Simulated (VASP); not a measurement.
# CuF2 (P4/mmm) in VASP: reference runs, part 2 of 2

VASP 6.6.1.

## (3) Equation of state, PBEsol, 15.87 Å³/atom (volume scaled by 0.94)

File INCAR:

```
SYSTEM = CuF2
ALGO = Normal
EDIFF = 1E-7
ENCUT = 520
GGA = PS
ISIF = 2
ISMEAR = -1
LASPH = .TRUE.
LCHARG = .FALSE.
LREAL = .FALSE.
LWAVE = .FALSE.
NBANDS = 20
NELM = 80
PREC = Accurate
SIGMA = 0.05
```

File KPOINTS:

```
k-points
0
G
  7 7 7
  0 0 0
```

File POSCAR:

```
CuF2
1.0
    3.6705199248      0.0000000000      0.0000000000
    0.0000000000      3.6705199248      0.0000000000
    0.0000000000      0.0000000000      3.5336658679
Cu F
1 2
Direct
    0.0000000000      0.0000000000      0.0000000000
    0.0000000000      0.5000000000      0.0000000000
    0.5000000000      0.0000000000      0.0000000000
```

Potentials or basis: VASP PAW PBE potentials, release 64 (Cu, F).

On the command line:

```bash
cat potpaw_PBE.64/Cu/POTCAR potpaw_PBE.64/F/POTCAR > POTCAR
mpirun -np 1 vasp_std > vasp.out
```

Results (log left out):

| Quantity | Value |
| --- | --- |
| Free energy | -12.2294 eV |
| Pressure | 1.9 GPa |
| Band gap on the k mesh | none (metal or under the smearing width) |

Caveat: the PAW data sets were made with another functional, which shifts forces and pressure a little; an odd number of electrons without spin polarisation forces a metal; a magnetic or distorted state may lie lower; the run has no spin polarisation; semilocal functionals often make such compounds metallic where correlation or magnetic order opens a gap, which also shifts bond lengths.

## (4) Equation of state, PBEsol, 16.21 Å³/atom (volume scaled by 0.96)

INCAR is that of step 3.

KPOINTS is that of step 3.

File POSCAR:

```
CuF2
1.0
    3.6963695083      0.0000000000      0.0000000000
    0.0000000000      3.6963695083      0.0000000000
    0.0000000000      0.0000000000      3.5585516587
Cu F
1 2
Direct
    0.0000000000      0.0000000000      0.0000000000
    0.0000000000      0.5000000000      0.0000000000
    0.5000000000      0.0000000000      0.0000000000
```

On the command line:

```bash
cat potpaw_PBE.64/Cu/POTCAR potpaw_PBE.64/F/POTCAR > POTCAR
mpirun -np 1 vasp_std > vasp.out
```

It converged, with:

```
Free energy            : -12.2381 eV
Pressure               : 0.2 GPa
Band gap on the k mesh : none (metal or under the smearing width)
```

Caveat: the PAW data sets were made with another functional, which shifts forces and pressure a little; an odd number of electrons without spin polarisation forces a metal; a magnetic or distorted state may lie lower; the run has no spin polarisation; semilocal functionals often make such compounds metallic where correlation or magnetic order opens a gap, which also shifts bond lengths.

## (5) Equation of state, PBEsol, 16.54 Å³/atom (volume scaled by 0.98)

INCAR is that of step 4.

KPOINTS is that of step 4.

File POSCAR:

```
CuF2
1.0
    3.7218625174      0.0000000000      0.0000000000
    0.0000000000      3.7218625174      0.0000000000
    0.0000000000      0.0000000000      3.5830941698
Cu F
1 2
Direct
    0.0000000000      0.0000000000      0.0000000000
    0.0000000000      0.5000000000      0.0000000000
    0.5000000000      0.0000000000      0.0000000000
```

On the command line:

```bash
cat potpaw_PBE.64/Cu/POTCAR potpaw_PBE.64/F/POTCAR > POTCAR
mpirun -np 1 vasp_std > vasp.out
```

It converged, with:

```
Free energy            : -12.2361 eV
Pressure               : -1.4 GPa
Band gap on the k mesh : none (metal or under the smearing width)
```

Caveat: the PAW data sets were made with another functional, which shifts forces and pressure a little; an odd number of electrons without spin polarisation forces a metal; a magnetic or distorted state may lie lower; the run has no spin polarisation; semilocal functionals often make such compounds metallic where correlation or magnetic order opens a gap, which also shifts bond lengths.

## (6) Equation of state, PBEsol, 17.22 Å³/atom (volume scaled by 1.02)

INCAR is that of step 5.

KPOINTS is that of step 5.

File POSCAR:

```
CuF2
1.0
    3.7718263656      0.0000000000      0.0000000000
    0.0000000000      3.7718263656      0.0000000000
    0.0000000000      0.0000000000      3.6311951333
Cu F
1 2
Direct
    0.0000000000      0.0000000000      0.0000000000
    0.0000000000      0.5000000000      0.0000000000
    0.5000000000      0.0000000000      0.0000000000
```

Potentials or basis: VASP PAW PBE potentials, release 64 (Cu, F).

On the command line:

```bash
cat potpaw_PBE.64/Cu/POTCAR potpaw_PBE.64/F/POTCAR > POTCAR
mpirun -np 1 vasp_std > vasp.out
```

Results (log left out):

```
Free energy            : -12.2053 eV
Pressure               : -4.0 GPa
Band gap on the k mesh : none (metal or under the smearing width)
```

Caveat: the PAW data sets were made with another functional, which shifts forces and pressure a little; an odd number of electrons without spin polarisation forces a metal; a magnetic or distorted state may lie lower; the run has no spin polarisation; semilocal functionals often make such compounds metallic where correlation or magnetic order opens a gap, which also shifts bond lengths.

## (7) Equation of state, PBEsol, 17.56 Å³/atom (volume scaled by 1.04)

INCAR is that of step 6.

KPOINTS is that of step 6.

File POSCAR:

```
CuF2
1.0
    3.7963194309      0.0000000000      0.0000000000
    0.0000000000      3.7963194309      0.0000000000
    0.0000000000      0.0000000000      3.6547749832
Cu F
1 2
Direct
    0.0000000000      0.0000000000      0.0000000000
    0.0000000000      0.5000000000      0.0000000000
    0.5000000000      0.0000000000      0.0000000000
```

On the command line:

```bash
cat potpaw_PBE.64/Cu/POTCAR potpaw_PBE.64/F/POTCAR > POTCAR
mpirun -np 1 vasp_std > vasp.out
```

The run converged. Its results:

| Item | Value |
| --- | --- |
| Free energy | -12.1783 eV |
| Pressure | -5.1 GPa |
| Band gap on the k mesh | none (metal or under the smearing width) |

Caveat: the PAW data sets were made with another functional, which shifts forces and pressure a little; an odd number of electrons without spin polarisation forces a metal; a magnetic or distorted state may lie lower; the run has no spin polarisation; semilocal functionals often make such compounds metallic where correlation or magnetic order opens a gap, which also shifts bond lengths.

## (8) Equation of state, PBEsol, 17.90 Å³/atom (volume scaled by 1.06)

INCAR is that of step 7.

KPOINTS is that of step 7.

File POSCAR:

```
CuF2
1.0
    3.8205004614      0.0000000000      0.0000000000
    0.0000000000      3.8205004614      0.0000000000
    0.0000000000      0.0000000000      3.6780544324
Cu F
1 2
Direct
    0.0000000000      0.0000000000      0.0000000000
    0.0000000000      0.5000000000      0.0000000000
    0.5000000000      0.0000000000      0.0000000000
```

On the command line:

```bash
cat potpaw_PBE.64/Cu/POTCAR potpaw_PBE.64/F/POTCAR > POTCAR
mpirun -np 1 vasp_std > vasp.out
```

The run converged. Its results:

```yaml
Free_energy: -12.1447 eV
Pressure: -6.1 GPa
Band_gap_on_the_k_mesh: none (metal or under the smearing width)
```

Caveat: the PAW data sets were made with another functional, which shifts forces and pressure a little; an odd number of electrons without spin polarisation forces a metal; a magnetic or distorted state may lie lower; the run has no spin polarisation; semilocal functionals often make such compounds metallic where correlation or magnetic order opens a gap, which also shifts bond lengths.

## (9) Single point, PBEsol (atoms moved at random, drawn with an rms of 0.05 Å)

INCAR is that of step 8.

KPOINTS is that of step 8.

File POSCAR:

```
CuF2
1.0
    3.7470110000      0.0000000000      0.0000000000
    0.0000000000      3.7470110000      0.0000000000
    0.0000000000      0.0000000000      3.6073050000
Cu F
1 2
Direct
   -0.0046550000     -0.0186150000      0.0058230000
   -0.0016760000      0.4984170000     -0.0127720000
    0.4978930000     -0.0225420000      0.0003860000
```

Potentials or basis: VASP PAW PBE potentials, release 64 (Cu, F).

On the command line:

```bash
cat potpaw_PBE.64/Cu/POTCAR potpaw_PBE.64/F/POTCAR > POTCAR
mpirun -np 1 vasp_std > vasp.out
```

It converged, with:

| Quantity | Value |
| --- | --- |
| Free energy | -12.1828 eV |
| Pressure | -2.3 GPa |
| Largest force | 1.219 eV/Å |
| Band gap on the k mesh | none (metal or under the smearing width) |

Forces in eV/Å, atoms in the order of the input:
```
Cu   0.166  1.064 -0.073
F   -0.011 -1.219  0.027
F   -0.155  0.155  0.045
```

Stress tensor (GPa, compression positive):
```
-3.85 -0.02  0.01
-0.02 -2.76  0.25
 0.01  0.25 -0.31
```

Levels at points of the mesh, in eV from the Fermi level:
| k point | band 9 | band 10 | band 11 | band 12 | band 13 | band 14 | band 15 | band 16 | band 17 | band 18 |
| --- | --- | --- | --- | --- | --- | --- | --- | --- | --- | --- |
| (0.00, 0.00, 0.00) | -1.85 | -1.61 | -1.54 | -1.48 | -1.44 | 3.25 | 10.91 | 13.15 | 14.12 | 14.20 |

Caveat: the PAW data sets were made with another functional, which shifts forces and pressure a little; an odd number of electrons without spin polarisation forces a metal; a magnetic or distorted state may lie lower; the run has no spin polarisation; semilocal functionals often make such compounds metallic where correlation or magnetic order opens a gap, which also shifts bond lengths.

## (10) Equation of state, PBEsol

Potentials or basis: VASP PAW PBE potentials, release 64 (Cu, F).

This step only gathers the single runs of the series.

What came out:

| Property | Result |
| --- | --- |
| Equilibrium volume | 16.31 Å³/atom |
| Bulk modulus at fixed shape and positions | 78 GPa |
| Pressure derivative of the bulk modulus | 4.8 |

Energy against volume, from the lowest point:
```
volume (Å³/atom)  energy (meV/atom)
          15.869               2.90
          16.207               0.00
          16.545               0.64
          16.882               4.40
          17.220              10.93
          17.558              19.91
          17.895              31.11
```

Caveat: the cell was scaled at fixed shape and fractional positions, which overstates the stiffness of a crystal with free parameters, most of all of layers and chains; the PAW data sets were made with another functional, which shifts forces and pressure a little; the run has no spin polarisation.

## (11) Summary

| task | cell | gap on the mesh (eV) | pressure (GPa) |
| --- | --- | --- | --- |
| single point | as given | none | -2.8 |
| single point | atoms moved at random, drawn with an rms of 0.05 Å | none | -2.3 |
| equation of state | as given | - | - |

Alike in all rows: level PBEsol; potentials or basis VASP PAW PBE potentials, release 64 (Cu, F); no spin polarisation; k mesh 7 × 7 × 7; cutoff (eV) 520; smearing fermi-dirac 0.05 eV.

Caveats: the PAW data sets were made with another functional, which shifts forces and pressure a little; the run has no spin polarisation; an odd number of electrons without spin polarisation forces a metal (some runs); a magnetic or distorted state may lie lower (some runs); semilocal functionals often make such compounds metallic where correlation or magnetic order opens a gap, which also shifts bond lengths (some runs); the cell was scaled at fixed shape and fractional positions, which overstates the stiffness of a crystal with free parameters, most of all of layers and chains (some runs).

Absolute energies hang on the potentials; compare differences alone.
